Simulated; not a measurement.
## Straining AlP

Method: DFT PBE, scalar-relativistic, plane waves, PAW. (420 eV cutoff, 8×8×6 k-mesh, Gaussian smearing of 0.02 eV, no spin polarisation)

Reference structure (relaxed):

```
Al P
1.0
     2.75367    2.75367    0.00000
    -2.75367    2.75367    0.00000
     0.00000    0.00000    5.50734
Al P
2 2
Direct
  0.00000 0.00000 0.00000
  0.50000 0.50000 0.50000
  0.50000 0.00000 0.25000
  0.00000 0.50000 0.75000
```

Deformation: uniaxial strain along a, with the lengths of b and c and the atoms relaxed and the angles held, all within the symmetry that the strain leaves. Energies are extrapolated to zero smearing. Gaps are Kohn–Sham gaps over the whole zone.

Question: Give the structure at -1.0 %.

Answer:
```
Al P
1.0
     2.72613    2.72613    0.00000
    -2.75487    2.75487    0.00000
     0.00000    0.00000    5.53256
Al P
2 2
Cartesian
  0.0000 0.0000 -0.0042
  -0.0144 2.7405 2.7620
  1.3631 1.3631 1.3874
  -1.3774 1.3774 4.1537
```
Space group Imm2 (44), 0.8 meV/atom over the relaxed crystal.

Timing: 14 of the runs behind this (inputs of 4 atoms) took 5.3 to 52 s of wall time each (median 23 s), on one thread of AMD EPYC 7R43 (Zen 3). Of these: PBE single point, 5.3 s; PBE cell relaxation (6 runs), 40 to 52 s each. This isn't a like-for-like benchmark. The hosts were shared, and the program was a development build.
